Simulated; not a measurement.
# AlBiO3: the cost of one run

Method: DFT, PBE, plane-wave PAW, default files, scalar-relativistic, as far as a step names no other.

1 further run of the same task is left out (it didn't finish).

## 1. The system as given

Symmetry: R3c, No. 161, trigonal system. Conventional cell: a = 5.375 Å, b = 5.375 Å, c = 13.393 Å, α = 90.00°, β = 90.00°, γ = 120.00°. Al (site symmetry 3) has 6 O at 1.89 to 1.98 Å as nearest neighbours. Bi (site symmetry 3) is surrounded by 6 O at 2.34 to 2.48 Å. O (site symmetry 1) is surrounded by 2 Al at 1.89 to 1.98 Å and 2 Bi at 2.34 to 2.48 Å.

Structure file:

```cif
data_structure
_symmetry_space_group_name_H-M 'P 1'
_symmetry_Int_Tables_number 1
_cell_length_a 5.4372
_cell_length_b 5.4372
_cell_length_c 5.4372
_cell_angle_alpha 59.250
_cell_angle_beta 59.250
_cell_angle_gamma 59.250
_cell_volume 111.72
loop_
_atom_site_label
_atom_site_type_symbol
_atom_site_fract_x
_atom_site_fract_y
_atom_site_fract_z
_atom_site_occupancy
Al1 Al 0.22125 0.22125 0.22125 1
Al2 Al 0.72125 0.72125 0.72125 1
Bi1 Bi 0.99409 0.99409 0.99409 1
Bi2 Bi 0.49409 0.49409 0.49409 1
O1 O 0.51092 0.41991 0.95033 1
O2 O 0.95033 0.51092 0.41991 1
O3 O 0.41991 0.95033 0.51092 1
O4 O 0.45033 0.91991 0.01092 1
O5 O 0.91991 0.01092 0.45033 1
O6 O 0.01092 0.45033 0.91991 1
```

The earlier run gave: gap on the mesh 2.90 eV, largest force 0.018 eV/Å, pressure 3.4 GPa.

Like atoms gathered into sites:

```tsv
site	atoms	first shell	V_zz (10²¹ V/m²)	η	C_Q (MHz)
Al	1, 2	6 O at 1.89–1.98 Å	0.30	0.00	1.05 (²⁷Al)
Bi	3, 4	6 O at 2.34–2.48 Å	-17.50	0.00	218 (²⁰⁹Bi)
O	5, 6, 7, 8, …	2 Al at 1.89–1.98 Å, 2 Bi at 2.34–2.48 Å; also 2 Bi at 2.97–3.13 Å	-2.21	0.11	1.37 (¹⁷O)
```

C_Q = eQV_zz/h, which is 24.18 MHz for Q = 1 b and V_zz = 10²¹ V/m²; η = (V_xx − V_yy)/V_zz. Q values from Pyykkö, Mol. Phys. 116, 1328 (2018).

## 2. Settings changed: magnetization = spin_polarized: true

File input.yaml:

```yaml
crystal:
  lattice:
    - [2.68773, 1.551761639, 4.4644466667]
    - [-2.68773, 1.551761639, 4.4644466667]
    - [0.0, -3.103523278, 4.4644466667]
  atoms:
    - { symbol: Al, position: [0.2212488474, 0.2212488474, 0.2212488474] }
    - { symbol: Al, position: [0.7212488474, 0.7212488474, 0.7212488474] }
    - { symbol: Bi, position: [-0.0059124322, -0.0059124322, -0.0059124322] }
    - { symbol: Bi, position: [0.4940875678, 0.4940875678, 0.4940875678] }
    - { symbol: O, position: [0.5109182952, 0.4199124225, 0.9503328671] }
    - { symbol: O, position: [0.9503328671, 0.5109182952, 0.4199124225] }
    - { symbol: O, position: [0.4199124225, 0.9503328671, 0.5109182952] }
    - { symbol: O, position: [0.4503328671, 0.9199124225, 1.0109182952] }
    - { symbol: O, position: [0.9199124225, 1.0109182952, 0.4503328671] }
    - { symbol: O, position: [1.0109182952, 0.4503328671, 0.9199124225] }
kpoints:
  mp_grid: { grid: [4, 4, 4] }
scf:
  occupations: { method: fermi_dirac, width: 0.02 }
hamiltonian:
  xc: pbe
  pseudopotentials: { kind: paw }
output:
  forces: true
  stress: true
  populations: true
  efg:
    quadrupole_moments_barn: { Al: 0.1466, Bi: -0.516, O: -0.02558 }
    contact_densities: true
magnetization:
  spin_polarized: true
```

Run with:

```bash
$ dft run input.yaml --threads 1 --pin off --max-ram 3072MiB --backend cpu --events-out ev --progress --plain --runs-dir out
```

What time and memory should one allow on 1 thread of Arm Neoverse V1, shared host?

About 14 s, with a peak of 0.47 GiB.
